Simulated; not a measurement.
**NaFeO2-type RbLaS2, explained**

**What was measured.** A measured cell of trigonal RbLaS2 (space group R-3m) at 293 K, from the Crystallography Open Database (1996), has a, c = 4.296, 22.930 Å and 30.54 Å³/atom.

Computed with an electronic-structure code (plane waves, PAW, 420 eV cutoff): PBE, scalar-relativistic, no spin polarisation, Γ-centred 10×10×10 mesh, 0.05 eV Gaussian smearing. The datasets are the program's generated set soft_2.

The start was a prototype's sites filled with these elements; the Crystallography Open Database holds the compound in this structure.

The relaxed structure (symmetry read at 0.01 Å). Symmetry: R-3m, No. 166, trigonal system. The conventional cell has a = 4.328 Å, b = 4.328 Å, c = 23.049 Å, α = 90.00°, β = 90.00°, γ = 120.00°. Rb (site symmetry -3m) has 6 S at 3.41 Å as nearest neighbours. Around La (site symmetry -3m) lie 6 S at 2.92 Å. S (site symmetry 3m) has 3 La at 2.92 Å as nearest neighbours. (Neighbours are counted to 15 % beyond the shortest distance.)

Results at this level of theory:

| Property | Result |
| --- | --- |
| Volume | 31.16 Å³/atom |
| Band gap | 2.68 eV |
| Smallest direct gap | 2.89 eV |
| Bader charges | Rb 0.79; La 1.85; S -1.32 e |
| f electrons (orthogonalised atomic orbitals) | La 0.25 |
| Formation energy from the elements (0 K, uncorrected) | -1.91 eV/atom |
| Bulk modulus (Birch–Murnaghan) | 36 GPa |
| Pressure derivative B0′ | 4.7 |

Formal charges Rb⁺, La³⁺, S²⁻ balance and leave closed shells on every ion, so a band insulator is expected, and the gap is 2.68 eV.

It is indirect: 2.68 eV, against 2.89 eV for the smallest direct gap. Within 0.6 eV of the edges the projected states are 89 % S 3p at the top of the valence band and 61 % La 5d at the bottom of the conduction band. Crossing the gap moves an electron from the anion's filled p shell to the metal's empty orbitals, as in ionic insulators.

Shannon's ionic radii give a check on the bond lengths: Rb⁺ with 6 neighbours 1.52 Å + S²⁻ 1.84 Å = 3.36 Å against a computed mean of 3.41 Å; La³⁺ with 6 neighbours 1.03 Å + S²⁻ 1.84 Å = 2.87 Å against a computed mean of 2.92 Å. Sums and bonds agree within 3 %, so ion sizes set the bond lengths.

Problem. How ionic is it?

Solution. Bader charges against formal ones: Rb +0.79 (+1), La +1.85 (+3), S −1.32 (−2). The cations give up 66 % of the formal charge; Bader charges stay under formal ones because the anions' density reaches into the cations' basins.

Problem. How stiff is it, in energy terms?

Solution. B0·V0 = 36.4 GPa × 31.15 Å³ = 7.08 eV/atom sets the scale: near the minimum ΔE ≈ ½ B0 V0 x², with x = V/V0 − 1, and a pressure of 0.4 GPa squeezes the volume by about 1 %. At the ends of the curve: x = −5.5 % predicts 10.6 meV/atom and the run gives 11.8; x = +10.0 % predicts 35.6 meV/atom and the run gives 29.6. The curve is steeper than the parabola on the compressed side and flatter on the expanded side: the bulk modulus rises with pressure.

**Against experiment.** PBE gives 4.328, 23.049 Å and 31.16 Å³/atom, +2.0 % in volume (+0.7 % in length) from the database's cell. PBE usually overestimates volumes by a few per cent. The static lattice also lacks zero-point motion and thermal expansion, roughly 1.1 to 2.7 % in volume at 293 K by Grüneisen's rule, γ·3k_BT/(B0·V0) with γ of 1 to 2.5, so its own overestimate is larger than the figure.

Kohn–Sham gaps of semilocal functionals lie under measured ones, often by a third or more. No spin–orbit coupling, a notable omission for heavy elements.

Wall time of the runs with 4 atoms in the input, where recorded: PBE fixed-volume relaxation (7 runs), 37 to 49 s each; PBE single point, 55 s. They ran on 2 threads of Arm Neoverse V1. Launch command: `dft run input.yaml --threads 2 --pin off --max-ram 2662MiB --backend cpu --events-out ev --progress --plain --runs-dir out`. This isn't a like-for-like benchmark. The hosts were shared, and the program was a development build.
